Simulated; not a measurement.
**FePt3 (Pm-3m): which magnetic order lies lowest**

The task here is to estimate one member of a computed series from the others.

Computed with an electronic-structure code (DFT r²SCAN, scalar-relativistic, plane waves, PAW, unless a step's input says otherwise).

### Starting point

The structure is cubic, space group Pm-3m (No. 221). Conventional cell: a = 3.889 Å, b = 3.889 Å, c = 3.889 Å, α = 90.00°, β = 90.00°, γ = 90.00°. Fe (site symmetry m-3m) has 12 Pt at 2.75 Å as nearest neighbours. Around Pt (site symmetry 4/mmm) lie 4 Fe at 2.75 Å and 8 Pt at 2.75 Å.

As a file:

```
CELL_PARAMETERS angstrom
3.88950 0.00000 0.00000
0.00000 3.88950 0.00000
0.00000 0.00000 3.88950
ATOMIC_POSITIONS crystal
Fe 0.00000 0.00000 0.00000
Pt 0.00000 0.50000 0.50000
Pt 0.50000 0.00000 0.50000
Pt 0.50000 0.50000 0.00000
```

This cell comes from an earlier session at r²SCAN: 14.710 Å³/atom at -0.02 GPa, on a 10×10×10 mesh.

The first run:

input.yaml reads:

```yaml
crystal:
  lattice:
    - [0.0, 3.8894965115, 3.8894965115]
    - [3.8894965115, 0.0, 3.8894965115]
    - [3.8894965115, 3.8894965115, 0.0]
  atoms:
    - { symbol: Fe, position: [0.0, 0.0, 0.0], spin: 2.5 }
    - { symbol: Pt, position: [0.5, 0.0, 0.0] }
    - { symbol: Pt, position: [0.0, 0.5, 0.0] }
    - { symbol: Pt, position: [0.0, 0.0, 0.5] }
    - { symbol: Fe, position: [0.5, 0.5, 0.5], spin: 2.5 }
    - { symbol: Pt, position: [1.0, 0.5, 0.5] }
    - { symbol: Pt, position: [0.5, 1.0, 0.5] }
    - { symbol: Pt, position: [0.5, 0.5, 1.0] }
basis:
  ecutwfc: 500
  ecutrho_ratio: 4
kpoints:
  mp_grid: { grid: [8, 8, 8] }
hamiltonian:
  xc: r2scan
scf:
  occupations: { method: gaussian, width: 0.05 }
  lower_state_search: "off"
output:
  forces: true
  stress: true
  eigenvalues: true
  populations: true
magnetization:
  spin_polarized: true
```

Command:

```sh
dft run input.yaml --threads 4 --pin off --max-ram 10240MiB --backend cpu --events-out ev --progress --plain --runs-dir out
```

Steps of the session up to this table: Ferromagnetic, larger cell; Antiferromagnetic, propagation vector (1/2, 1/2, 1/2); Antiferromagnetic, propagation vector (0, 1/2, 1/2); Antiferromagnetic, propagation vector (0, 0, 1/2); No spin polarisation.

One of the session's tables, all rows but one given; the rest of the session is left out.

```
                                                order  above the lowest (meV/atom)  largest moment (μB)  pressure (GPa)
                                        ferromagnetic                          9.5                 3.57             0.0
antiferromagnetic, propagation vector (1/2, 1/2, 1/2)                         15.7                 3.63            -0.5
  antiferromagnetic, propagation vector (0, 1/2, 1/2)                            ?                    ?               ?
    antiferromagnetic, propagation vector (0, 0, 1/2)                          0.0                 3.61            -1.1
                                 no spin polarisation                        551.7                 0.00           -10.8
```

**Question.** Estimate the row for antiferromagnetic, propagation vector (0, 1/2, 1/2).

The run gave: above the lowest (meV/atom): 3.8; largest moment (μB): 3.60; pressure (GPa): -1.3. In the column «above the lowest (meV/atom)» it lies between antiferromagnetic, propagation vector (0, 0, 1/2) (0.0) and ferromagnetic (9.5).

The first row is the run of the earlier session that started with parallel moments (-10524.3541 eV/atom).

Caveats from the session: Only these orders were tried, at zero temperature; the one found in experiment may not be among them. Warnings in the runs' records: stability check not made.

Wall-clock times, where recorded: r2SCAN single point (8 runs, 4 to 8 atoms), 19 s to 3.7 min each; r2SCAN cell relaxation (8 atoms), 10 min. They ran on 4 threads of AMD EPYC (Zen 3). The times give a sense of scale, and aren't a controlled comparison. The hosts were shared with other jobs. The program was a development build.
